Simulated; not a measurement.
A plane-wave DFT run (scalar-relativistic PAW potentials unless the input names others): input and command.

```yaml
crystal:
  lattice:
    - [3.5386735306, 0.0, 0.0]
    - [-1.7693367653, 3.0645811732, 0.0]
    - [0.0, 0.0, 4.2407118383]
  atoms:
    - { symbol: Mg, position: [0.6666666667, 0.3333333333, 0.75] }
    - { symbol: Mg, position: [0.3333333333, 0.6666666667, 0.25] }
    - { symbol: O, position: [0.6666666667, 0.3333333333, 0.25] }
    - { symbol: O, position: [0.3333333333, 0.6666666667, 0.75] }
basis:
  ecutwfc: 420
kpoints:
  mp_grid: { grid: [6, 6, 6] }
hamiltonian:
  xc: pbe
scf:
  occupations: { method: fermi_dirac, width: 1.0 }
  max_iter: 80
output:
  forces: true
  eigenvalues: true
  stress: true
```

```bash
dft run input.yaml --threads 1 --pin off --max-ram 2560MiB --backend cpu --events-out ev --progress --plain --runs-dir out
```

Abridged log:
```
Basis set: ecut = 420 eV, 909 PW (Γ), exchange–correlation on 48×48×60 points (8 copies of the dense FFT grid, shifted against one another)
Bands: 28, of which v1, the nominal top of the filled ones, is band 16 counted from 1 (15 counted from 0)
Symmetry: 24 space group operations
k-points: 28 of 216
SCF iter   1: F=—  HF=-4988.401359 eV  |F-HF|=—  |Δ(HF+E_count)|=         —  Δρ=5.03e-3  dr2=1.65e-2  ethr=1.77e-3  ⟨swp⟩=5.9  Hψ=3435  notcnv=0
SCF iter   2: F=—  HF=-4988.399174 eV  |F-HF|=—  |Δ(HF+E_count)|=   2.18e-3  Δρ=2.44e-3  dr2=3.67e-3  ethr=5.15e-5  ⟨swp⟩=1.2  Hψ=1036  notcnv=0
SCF iter   3: F=—  HF=-4988.399887 eV  |F-HF|=—  |Δ(HF+E_count)|=   7.13e-4  Δρ=1.38e-3  dr2=1.47e-3  ethr=1.15e-5  ⟨swp⟩=1.0  Hψ=785  notcnv=0
SCF iter   4: F=—  HF=-4988.400517 eV  |F-HF|=—  |Δ(HF+E_count)|=   6.30e-4  Δρ=3.83e-4  dr2=8.32e-5  ethr=4.59e-6  ⟨swp⟩=2.0  Hψ=963  notcnv=0
SCF iter   5: F=—  HF=-4988.401083 eV  |F-HF|=—  |Δ(HF+E_count)|=   5.66e-4  Δρ=1.39e-4  dr2=9.84e-6  ethr=2.60e-7  ⟨swp⟩=2.1  Hψ=1052  notcnv=0
SCF iter   6: F=—  HF=-4988.401086 eV  |F-HF|=—  |Δ(HF+E_count)|=   3.03e-6  Δρ=3.78e-5  dr2=5.86e-7  ethr=3.07e-8  ⟨swp⟩=2.0  Hψ=1302  notcnv=0
SCF iter   7: F=-4988.401086 eV  HF=-4988.401086 eV  |F-HF|=1.07e-8  |Δ(HF+E_count)|=   8.12e-8  Δρ=7.69e-6  dr2=1.81e-8  ethr=3.13e-10  ⟨swp⟩=5.9  Hψ=3232  notcnv=0
SCF 1 converged in 7 iterations: F = -4988.401086 eV  dr2 = 1.81e-8
SCF converged after 7 iterations
Free energy (F): -4988.401086 eV
Harris-Foulkes:  -4988.401086 eV  (|F-HF|=1.07e-8)
Internal energy: -4987.274674 eV  (E = F + TS)
E sigma→0 (E₀):  -4987.837880 eV
Entropy (-TS):   -1.126412 eV (-281.603 meV/atom)
Fermi energy:    8.767438 eV
--- Forces (eV/Å), atoms counted from 1 ---
  atom   1  Mg     0.00000000     0.00000000     0.00000000
  atom   2  Mg     0.00000000     0.00000000     0.00000000
  atom   3  O      0.00000000     0.00000000     0.00000000
  atom   4  O      0.00000000     0.00000000     0.00000000
--- Stress (GPa, compression-positive) ---
        1.385254       0.000000       0.000000
        0.000000       1.385254       0.000000
        0.000000       0.000000       1.392910
  P = ⅓ Tr σ = 1.3878 GPa (13.878 kbar)
```

Problem. Find the fault.

Solution. The fault is a smearing of electronvolts (scf.occupations: {"method": "gaussian", "width": 0.05} → {"method": "fermi_dirac", "width": 1.0}, the first being the value of the sound run). Setting it back cures it. The run converged all the same, with an energy at zero smearing 74.82 meV/atom above the reference's, pressure 1.39 GPa, largest force 0.000 eV/Å, gap on the mesh 3.27 eV, so convergence alone doesn't show that an input is right. A reference run from the same start on usual settings converged with pressure -1.28 GPa, largest force 0.000 eV/Å, gap on the mesh 3.23 eV.

The run took 3.4 s on 1 thread of Intel(R) Xeon(R) Processor @ 2.50GHz (Skylake/Cascade Lake), with other jobs on the host, peak memory 0.31 GiB.